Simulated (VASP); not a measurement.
A run of VASP 6.6.1:

Contents of INCAR:

```
  PREC = Accurate
  ENCUT = 580
  EDIFF = 1E-6
  ISMEAR = -1
  SIGMA = 0.05
  LREAL = False
  LASPH = True
  NELM = 60
  ALGO = Fast
  ISIF = 3
  LWAVE = False
  LCHARG = False
  GGA = PE
  IBRION = 2
  NSW = 40
  EDIFFG = -0.01
```

The input KPOINTS:

```
regular mesh
0
Gamma
  5 5 5
```

Contents of POSCAR:

```
Sr3SnO
1.0
    5.1200000000      0.0000000000      0.0000000000
    0.0000000000      5.1200000000      0.0000000000
    0.0000000000      0.0000000000      5.1200000000
Sn Sr O
1 3 1
Direct
    0.0000000000      0.0000000000      0.0000000000
    0.5000000000      0.5000000000      0.0000000000
    0.5000000000      0.0000000000      0.5000000000
    0.0000000000      0.5000000000      0.5000000000
    0.5000000000      0.5000000000      0.5000000000
```

Potentials or basis: VASP PAW PBE potentials, release 54 (Sn, Sr_sv, O).

Launch:

```console
$ cat potpaw_PBE.54/Sn/POTCAR potpaw_PBE.54/Sr_sv/POTCAR potpaw_PBE.54/O/POTCAR > POTCAR
$ mpirun -np 1 vasp_std > vasp.out
```

Hardware: 1 thread of Intel(R) Xeon(R) Platinum 8488C (Sapphire Rapids) (shared host).

Problem. How long does it take, and how much memory?

Solution. It took 2.6 min on 1 thread of Intel(R) Xeon(R) Platinum 8488C (Sapphire Rapids), on a shared host, peak memory 0.26 GiB. Counts: scf iterations 50, k points 10, ion steps 3.
